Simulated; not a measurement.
Input and command of a calculation (plane waves; scalar-relativistic PAW potentials unless the input names others):

```yaml
crystal:
  lattice:
    - [2.174, -2.174, 0.0]
    - [2.174, 0.0, -2.174]
    - [12.3191884, 6.8844058, 6.8844058]
  atoms:
    - { symbol: Si, position: [0.6146131933, 0.6146131933, 0.0624666667] }
    - { symbol: Si, position: [-0.74647014, -0.74647014, 0.8958] }
    - { symbol: Si, position: [0.1423965267, 0.1423965267, 0.2291333333] }
    - { symbol: Si, position: [0.1979631933, 0.1979631933, 0.5624666667] }
    - { symbol: Si, position: [-0.32982014, -0.32982014, 0.3958] }
    - { symbol: Si, position: [-0.2742534733, -0.2742534733, 0.7291333333] }
    - { symbol: C, position: [0.3021256933, 0.3021256933, 0.4374666667] }
    - { symbol: C, position: [0.77434236, 0.77434236, 0.2708] }
    - { symbol: C, position: [-0.1700909733, -0.1700909733, 0.6041333333] }
    - { symbol: C, position: [-0.1145243067, -0.1145243067, 0.9374666667] }
    - { symbol: C, position: [-0.64230764, -0.64230764, 0.7708] }
    - { symbol: C, position: [0.2465590267, 0.2465590267, 0.1041333333] }
basis:
  ecutwfc: 420
kpoints:
  mp_grid: { grid: [10, 10, 2] }
hamiltonian:
  xc: pbe
scf:
  occupations: { method: gaussian, width: 0.05 }
  max_iter: 75
output:
  forces: true
  eigenvalues: true
  stress: true
ENCUT: 0.3
```

```bash
dft run input.yaml --threads 2 --pin off --max-ram 5120MiB --backend cpu --events-out ev --progress --plain --runs-dir out
```

What will the program do with this input?

The program refuses it, because of a keyword of another program (ENCUT: not typed → 0.3). Without that key it is accepted.

Abridged log:
```
Error: YAML parse error: error: line 32 column 1: unknown field `ENCUT`, expected one of crystal, accuracy, basis, kpoints, hamiltonian, magnetization, projection, total_charge, correlation, batch, efield, external_charges, scf, relax, neb, saddle, md, ramp, phonons, dielectric, real_time, elastic, magnetic_configurations, gw, evaluate, workflow, output, checkpoint, execution
  --> <input>:32:1
   |
30 |   eigenvalues: true
31 |   stress: true
32 | ENCUT: 0.3
   | ^ unknown field `ENCUT`, expected one of crystal, accuracy, basis, kpoints, hamiltonian, magnetization, projection, total_charge, correlation, batch, efield, external_charges, scf, relax, neb, saddle, md, ramp, phonons, dielectric, real_time, elastic, magnetic_configurations, gw, evaluate, workflow, output, checkpoint, execution
```